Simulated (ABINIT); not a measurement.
# W (Fm-3m) in ABINIT: a series of runs

Aim: see how the results for W move with the level of theory and the settings. Levels: LDA, PBEsol, r2SCAN. Tasks: equation of state.

Program: ABINIT 10.8.3 (patched build). These are calculated values, not measurements. Logs are shortened: lines on timing, memory, paths and dates and some standing lists are left out, and cuts for length are marked. The log counts tension as positive stress, the text compression.

### Step 1. The crystal as given

The structure is cubic, space group Fm-3m (No. 225). Conventional cell: a = 4.060 Å, b = 4.060 Å, c = 4.060 Å, α = 90.00°, β = 90.00°, γ = 90.00°. W (site symmetry m-3m) is surrounded by 12 W at 2.87 Å.

This isn't the form of W at room conditions, which is bcc.

### Step 2. Equation of state, LDA

Contents of run.abi:

```
# Datasets: one volume each
ndtset 7
getwfk -1
scalecart1 3*0.9795861087
scalecart2 3*0.9864848297
scalecart3 3*0.9932883884
scalecart4 3*1.0000000000
scalecart5 3*1.0066227096
scalecart6 3*1.0131594038
scalecart7 3*1.0196128224

# Pseudopotentials
pp_dirpath "./"
pseudos "W.LDA_PW-JTH.xml"

# Structure
acell 3*1.0
rprim
     0.0000000000     3.8361440330     3.8361440330
     3.8361440330     0.0000000000     3.8361440330
     3.8361440330     3.8361440330     0.0000000000
ntypat 1
znucl 74
natom 1
typat 1
xred
     0.0000000000     0.0000000000     0.0000000000

# Plane-wave basis
ecut 435.382180 eV
pawecutdg 32.0

# k points
kptopt 1
ngkpt 11 11 11
nshiftk 1
shiftk 0.0 0.0 0.0

# Exchange and correlation
ixc 7

# Bands and occupations
nband 11
occopt 3
tsmear 0.05 eV

# SCF cycle
nstep 100
tolvrs 1.0e-9

# Output
iomode 3
prtwf 1
prtden 0
prteig 0
prtebands 0
```

Potentials or basis: JTH PAW LDA v2.0.

On the command line:

```console
$ abinit run.abi > log 2>&1
```

run.abo:

```text
.Version 10.8.3 of ABINIT
 DATASET    1 : space group Fm -3 m (#225); Bravais cF (face-center cubic)
================================================================================
 Values of the parameters that define the memory need for DATASET  1.
     intxc =       0    ionmov =       0      iscf =      17    lmnmax =      18
     lnmax =       6     mgfft =      20  mpssoang =       3    mqgrid =    3001
     natom =       1  nloc_mem =       2    nspden =       1   nspinor =       1
    nsppol =       1      nsym =      48    n1xccc =       1    ntypat =       1
    occopt =       3   xclevel =       1
       mpw =         335          nfft =        8000          nkpt =          56
 PAW method is used; the additional fine FFT grid is defined by:
   mgfftf=        30    nfftf =     27000
================================================================================
================================================================================
[... 71 lines left out ...]
 DATASET    7 : space group Fm -3 m (#225); Bravais cF (face-center cubic)
================================================================================
 Values of the parameters that define the memory need for DATASET  7.
     intxc =       0    ionmov =       0      iscf =      17    lmnmax =      18
     lnmax =       6     mgfft =      20  mpssoang =       3    mqgrid =    3001
     natom =       1  nloc_mem =       2    nspden =       1   nspinor =       1
    nsppol =       1      nsym =      48    n1xccc =       1    ntypat =       1
    occopt =       3   xclevel =       1
       mpw =         375          nfft =        8000          nkpt =          56
 PAW method is used; the additional fine FFT grid is defined by:
   mgfftf=        30    nfftf =     27000
================================================================================
================================================================================

--------------------------------------------------------------------------------
------------- Echo of variables that govern the present computation ------------
--------------------------------------------------------------------------------
 -outvars: echo values of preprocessed input variables --------
            acell      1.0000000000E+00  1.0000000000E+00  1.0000000000E+00 Bohr
              amu      1.83850000E+02
             ecut      1.60000000E+01 Hartree
           getwfk          -1
                       outvar_i_n : Printing only first  50 k-points.
              ixc           7
           jdtset        1    2    3    4    5    6    7
                       outvar_i_n : Printing only first  50 k-points.
         kptrlatt       11    0    0      0   11    0      0    0   11
          kptrlen1     5.84581686E+01
          kptrlen2     5.88698594E+01
          kptrlen3     5.92758713E+01
          kptrlen4     5.96763961E+01
[... 102 lines left out ...]
- pspini: atom type   1  psp file is ./W.LDA_PW-JTH.xml
 Pseudopotential format is: paw10
 basis_size (lnmax)=  6 (lmn_size= 18), orbitals=   0   0   1   1   2   2
 Spheres core radius: rc_sph= 2.41188978
 Shapefunction is BESSEL type: shapef(r,l)=aa(1,l)*jl(q(1,l)*r)+aa(2,l)*jl(q(2,l)*r)
 Radius for shape functions =  2.10354610
 Compensation charge density is not taken into account in XC energy/potential

   6.47990102E+02                                ecore*ucvol(ha*bohr**3)
--------------------------------------------------------------------------------

================================================================================

--- !BeginCycle
iteration_state: {dtset: 1, }
solver: {iscf: 17, nstep: 100, nline: 4, wfoptalg: 10, }
tolerances: {tolvrs: 1.00E-09, }
...
[... 166 lines left out ...]
 getcut: wavevector=  0.0000  0.0000  0.0000  ngfft=  30  30  30
         ecut(hartree)=     32.000   => boxcut(ratio)=   2.20375

 getcut : COMMENT -
  Note that boxcut > 2.2 ; recall that boxcut=Gcut(box)/Gcut(sphere) = 2
  is sufficient for exact treatment of convolution.
  Such a large boxcut is a waste : you could raise ecut
  e.g. ecut=   38.852205 Hartrees makes boxcut=2

--------------------------------------------------------------------------------

-inwffil : will read wavefunctions from disk file runo_DS1_WFK.nc

================================================================================
[... 995 lines left out ...]
-Cartesian components of stress tensor (GPa)         [Pressure= -3.0980E+01 GPa]
- sigma(1 1)=  3.09796687E+01  sigma(3 2)=  0.00000000E+00
- sigma(2 2)=  3.09796687E+01  sigma(3 1)=  0.00000000E+00
- sigma(3 3)=  3.09796687E+01  sigma(2 1)=  0.00000000E+00

== END DATASET(S) ==============================================================
================================================================================

 -outvars: echo values of variables after computation  --------
            acell      1.0000000000E+00  1.0000000000E+00  1.0000000000E+00 Bohr
           etotal1    -6.9319643552E+01
           etotal2    -6.9319384902E+01
           etotal3    -6.9318669667E+01
           etotal4    -6.9317521693E+01
           etotal5    -6.9315989161E+01
           etotal6    -6.9314124012E+01
           etotal7    -6.9311953924E+01
            fcart1    -0.0000000000E+00 -0.0000000000E+00 -0.0000000000E+00
            fcart2    -0.0000000000E+00 -0.0000000000E+00 -0.0000000000E+00
            fcart3    -0.0000000000E+00 -0.0000000000E+00 -0.0000000000E+00
            fcart4    -0.0000000000E+00 -0.0000000000E+00 -0.0000000000E+00
            fcart5    -0.0000000000E+00 -0.0000000000E+00 -0.0000000000E+00
            fcart6    -0.0000000000E+00 -0.0000000000E+00 -0.0000000000E+00
            fcart7    -0.0000000000E+00 -0.0000000000E+00 -0.0000000000E+00
            rprim1     0.0000000000E+00  3.7578334057E+00  3.7578334057E+00
                       3.7578334057E+00  0.0000000000E+00  3.7578334057E+00
                       3.7578334057E+00  3.7578334057E+00  0.0000000000E+00
[... 17 lines left out ...]
                       3.9113816446E+00  3.9113816446E+00  0.0000000000E+00
           strten1     3.2042287105E-05  3.2042287105E-05  3.2042287105E-05
                       0.0000000000E+00  0.0000000000E+00  0.0000000000E+00
           strten2     2.5358541927E-04  2.5358541927E-04  2.5358541927E-04
                       0.0000000000E+00  0.0000000000E+00  0.0000000000E+00
           strten3     4.5119217394E-04  4.5119217394E-04  4.5119217394E-04
                       0.0000000000E+00  0.0000000000E+00  0.0000000000E+00
           strten4     6.2853101199E-04  6.2853101199E-04  6.2853101199E-04
                       0.0000000000E+00  0.0000000000E+00  0.0000000000E+00
           strten5     7.8703007942E-04  7.8703007942E-04  7.8703007942E-04
                       0.0000000000E+00  0.0000000000E+00  0.0000000000E+00
           strten6     9.2770304172E-04  9.2770304172E-04  9.2770304172E-04
                       0.0000000000E+00  0.0000000000E+00  0.0000000000E+00
           strten7     1.0529775381E-03  1.0529775381E-03  1.0529775381E-03
                       0.0000000000E+00  0.0000000000E+00  0.0000000000E+00
 Calculation completed.
```

Wall time 22 s (1 thread of Arm Neoverse V2, shared host); peak memory 0.11 GiB.

What came out:

```yaml
Equilibrium_volume: "15.73 Å³/atom (rough: see the caveat)"
Bulk_modulus: 322 GPa (rough)
```

Energy against volume, from the lowest point:
```csv
volume (Å³/atom),energy (meV/atom)
15.727,0.00
16.062,7.04
16.396,26.50
16.731,57.74
17.065,99.44
17.400,150.19
17.735,209.25
```

Caveat: pressures at fixed basis lie under the slope of the energies; the minimum lies near or beyond the end of the volumes run. The run has no spin-orbit coupling, so splittings on W are missing.

### Step 3. Equation of state, PBEsol

Edit run.abi of step 2 so:

```diff
@@ -13,3 +13,3 @@
 pp_dirpath "./"
-pseudos "W.LDA_PW-JTH.xml"
+pseudos "W.GGA_PBE-JTH.xml"
 
@@ -31,2 +31,3 @@
 pawecutdg 32.0
+pawxcdev 0
 
@@ -39,3 +40,3 @@
 # Exchange and correlation
-ixc 7
+ixc -116133
```

Potentials or basis: JTH PAW PBE v2.0.

On the command line:

```console
$ abinit run.abi > log 2>&1
```

It took 35 s on 1 thread of Arm Neoverse V2, shared host; peak memory 0.12 GiB.

It converged, with:

```
Equilibrium volume                      : 16.04 Å³/atom
Bulk modulus                            : 313 GPa
Pressure derivative of the bulk modulus : 4.4 (rough: it moves with the points fitted)
```

Energy against volume, from the lowest point:
```tsv
volume (Å³/atom)	energy (meV/atom)
15.727	5.77
16.062	0.00
16.396	7.30
16.731	26.98
17.065	57.64
17.400	97.74
17.735	146.50
```

Caveat: pressures at fixed basis lie under the slope of the energies; the PAW data sets were made with another functional, which shifts forces and pressure a little.

### Step 4. Equation of state, r2SCAN

Edit run.abi of step 3 so:

```diff
@@ -29,5 +29,4 @@
 # Plane-wave basis
-ecut 435.382180 eV
-pawecutdg 32.0
-pawxcdev 0
+ecut 517.016339 eV
+pawecutdg 38.0
 
@@ -40,3 +39,5 @@
 # Exchange and correlation
-ixc -116133
+ixc -497498
+usekden 1
+pawxcdev 0
 
@@ -49,3 +50,3 @@
 nstep 100
-tolvrs 1.0e-9
+tolvrs 1.0e-7
```

Potentials or basis: JTH PAW PBE v2.0.

On the command line:

```console
$ abinit run.abi > log 2>&1
```

run.abo:

```text
.Version 10.8.3 of ABINIT
 DATASET    1 : space group Fm -3 m (#225); Bravais cF (face-center cubic)
================================================================================
 Values of the parameters that define the memory need for DATASET  1.
     intxc =       0    ionmov =       0      iscf =      17    lmnmax =      18
     lnmax =       6     mgfft =      24  mpssoang =       3    mqgrid =    3001
     natom =       1  nloc_mem =       2    nspden =       1   nspinor =       1
    nsppol =       1      nsym =      48    n1xccc =       1    ntypat =       1
    occopt =       3   xclevel =       2
       mpw =         432          nfft =       13824          nkpt =          56
 PAW method is used; the additional fine FFT grid is defined by:
   mgfftf=        30    nfftf =     27000
================================================================================
================================================================================
[... 71 lines left out ...]
 DATASET    7 : space group Fm -3 m (#225); Bravais cF (face-center cubic)
================================================================================
 Values of the parameters that define the memory need for DATASET  7.
     intxc =       0    ionmov =       0      iscf =      17    lmnmax =      18
     lnmax =       6     mgfft =      24  mpssoang =       3    mqgrid =    3001
     natom =       1  nloc_mem =       2    nspden =       1   nspinor =       1
    nsppol =       1      nsym =      48    n1xccc =       1    ntypat =       1
    occopt =       3   xclevel =       2
       mpw =         495          nfft =       13824          nkpt =          56
 PAW method is used; the additional fine FFT grid is defined by:
[... 1383 lines left out ...]

 -outvars: echo values of variables after computation  --------
            acell      1.0000000000E+00  1.0000000000E+00  1.0000000000E+00 Bohr
           etotal1    -2.6210693855E+01
           etotal2    -2.6211248414E+01
           etotal3    -2.6211283677E+01
           etotal4    -2.6210842376E+01
           etotal5    -2.6210029644E+01
           etotal6    -2.6208808773E+01
           etotal7    -2.6207279370E+01
            fcart1    -0.0000000000E+00 -0.0000000000E+00 -0.0000000000E+00
            fcart2    -0.0000000000E+00 -0.0000000000E+00 -0.0000000000E+00
            fcart3    -0.0000000000E+00 -0.0000000000E+00 -0.0000000000E+00
            fcart4    -0.0000000000E+00 -0.0000000000E+00 -0.0000000000E+00
            fcart5    -0.0000000000E+00 -0.0000000000E+00 -0.0000000000E+00
            fcart6    -0.0000000000E+00 -0.0000000000E+00 -0.0000000000E+00
            fcart7    -0.0000000000E+00 -0.0000000000E+00 -0.0000000000E+00
            rprim1     0.0000000000E+00  3.7578334057E+00  3.7578334057E+00
                       3.7578334057E+00  0.0000000000E+00  3.7578334057E+00
                       3.7578334057E+00  3.7578334057E+00  0.0000000000E+00
[... 17 lines left out ...]
                       3.9113816446E+00  3.9113816446E+00  0.0000000000E+00
           strten1    -3.5024447632E-04 -3.5024447632E-04 -3.5024447632E-04
                       0.0000000000E+00  0.0000000000E+00  0.0000000000E+00
           strten2    -1.0863510109E-04 -1.0863510109E-04 -1.0863510109E-04
                       0.0000000000E+00  0.0000000000E+00  0.0000000000E+00
           strten3     1.0953969192E-04  1.0953969192E-04  1.0953969192E-04
                       0.0000000000E+00  0.0000000000E+00  0.0000000000E+00
           strten4     2.9959788796E-04  2.9959788796E-04  2.9959788796E-04
                       0.0000000000E+00  0.0000000000E+00  0.0000000000E+00
           strten5     4.6989677011E-04  4.6989677011E-04  4.6989677011E-04
                       0.0000000000E+00  0.0000000000E+00  0.0000000000E+00
           strten6     6.2499920573E-04  6.2499920573E-04  6.2499920573E-04
                       0.0000000000E+00  0.0000000000E+00  0.0000000000E+00
           strten7     7.6256304930E-04  7.6256304930E-04  7.6256304930E-04
                       0.0000000000E+00  0.0000000000E+00  0.0000000000E+00
 Calculation completed.
```

It took 2.2 min on 1 thread of Arm Neoverse V2, shared host; peak memory 0.14 GiB.

What came out:

```
Equilibrium volume                      : 16.25 Å³/atom
Bulk modulus                            : 306 GPa
Pressure derivative of the bulk modulus : 4.5
```

Energy against volume, from the lowest point:
```csv
volume (Å³/atom),energy (meV/atom)
15.727,16.05
16.062,0.96
16.396,0.00
16.731,12.01
17.065,34.12
17.400,67.35
17.735,108.96
```

Caveat: pressures at fixed basis lie under the slope of the energies; the PAW data sets were made with another functional, which shifts forces and pressure a little.

### Step 5. The runs side by side

| level | potentials or basis | cutoff (eV) | fine-grid cutoff | V0 of scaled cells (Å³/atom) | B0 (GPa) |
| --- | --- | --- | --- | --- | --- |
| LDA | JTH PAW LDA v2.0 | 435 | 870.764 eV | - | - |
| PBEsol | JTH PAW PBE v2.0 | 435 | 870.764 eV | 16.04 | 313 |
| r2SCAN | JTH PAW PBE v2.0 | 517 | 1034.03 eV | 16.25 | 306 |

Alike in all rows: task equation of state; no spin polarisation; cell as given; k mesh 11 × 11 × 11; smearing fermi-dirac 0.05 eV.

Caveats: pressures at fixed basis lie under the slope of the energies; the PAW data sets were made with another functional, which shifts forces and pressure a little (some runs); the minimum lies near or beyond the end of the volumes run (some runs).

Total energies depend on the potentials used, so only differences within one code and one set of settings carry meaning.
